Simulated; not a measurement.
## PdRh: the effect of functional

Crystal: PdRh.

```xyz
2
Lattice="1.3974 0.8068 4.5544 -1.3974 0.8068 4.5544 0.0000 -1.6135 4.5544" Properties=species:S:1:pos:R:3 pbc="T T T"
Pd    0.0000    0.0000    0.0000
Rh    0.0000    0.0000    6.8316
```

The cell comes from a database or a generator and needn't be the stable form of this composition.

The cell isn't the ideal one: volume scaled by 1.04.

Alike in all runs:

| Property | Result |
| --- | --- |
| Program | unnamed code |
| Task | single point |
| Potentials or basis | built-in PAW |
| k mesh | 11 × 11 × 11 |
| Occupations | fermi-dirac, width 0.05 eV |
| Spin | no spin polarisation |

```tsv
functional	cutoff	pressure (GPa)
LDA	420 eV (not typed: the program's choice for these potentials)	?
PBEsol	420 eV (not typed: the program's choice for these potentials)	-18.1
r2SCAN	500 eV (not typed: the program's choice for these potentials)	-14.1
```

Q: What does the run with functional LDA give?

A: Pressure -23.3 GPa.

Caveats: the PAW data sets come from PBE, with cores solved anew for the run's functional, which leaves a small shift of forces and pressure.

Wall times with 2 atoms in the input: PBEsol single point, 3.4 s; LDA single point, 4.3 s; r2SCAN single point, 13 s. They ran on one thread of Intel Xeon at 2.3 GHz. The times give a sense of scale, and aren't a controlled comparison. The hosts were shared with other jobs. The program was a development build.
